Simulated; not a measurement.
## VClO under changes of volume

One of the cells (16.445 Å³/atom); the others are scaled copies at fixed shape and fractional positions:

```
CELL_PARAMETERS angstrom
3.30000 0.00000 0.00000
0.00000 3.78000 0.00000
0.00000 0.00000 7.91000
ATOMIC_POSITIONS crystal
V 0.50000 0.00000 0.88520
V 0.00000 0.50000 0.11480
Cl 0.00000 0.00000 0.67210
Cl 0.50000 0.50000 0.32790
O 0.00000 0.00000 0.04580
O 0.50000 0.50000 0.95420
```

```yaml
Program: an electronic-structure code
Functional: PBE
Potentials_or_basis: built-in PAW
Cutoff: "420 eV (not typed: the program's choice for these potentials)"
k_mesh: 8 × 7 × 4
Occupations: fermi-dirac, width 0.05 eV
Spin: collinear spin, ferromagnetic start
Starting_moments: "[2.0, 2.0, 0.0, 0.0, 0.0, 0.0] μB"
```

```tsv
volume (Å³/atom)	energy over the lowest point (meV/atom)	pressure (GPa)	largest force (eV/Å)
15.458	35.63	9.9	0.624
15.787	18.55	6.9	0.400
16.116	?	?	?
16.445	1.30	1.8	0.191
16.774	0.00	-0.4	0.174
17.103	2.96	-2.4	0.337
17.432	9.75	-4.1	0.488
```

Task: What does the run at 16.116 Å³/atom give?

Result: Energy over the lowest point 7.31 meV/atom; pressure 4.2 GPa; largest force 0.265 eV/Å.

Worked out: A Birch-Murnaghan fit of order 3 (a polynomial in V^(-2/3)) to the other rows has its minimum at 16.70 Å³/atom with B0 = V·E''(V) = 107 GPa and B' = 4.3 at fixed shape and positions, which overstates the stiffness. It gives 7.30 meV/atom at 16.116 Å³/atom, against the run's 7.31, and -dE/dV = 4.2 GPa, against 4.2.

Energies are extrapolated to zero smearing.

Cost: 7 timed runs behind this (PBE single point; inputs of 6 atoms) took 17 to 22 s of wall time each (median 20 s), on 2 threads of Arm Neoverse V1. Launch command: `dft run input.yaml --threads 2 --pin off --max-ram 5120MiB --backend cpu --events-out ev --progress --plain --runs-dir out`. The hosts were shared with other jobs. The program was a development build.
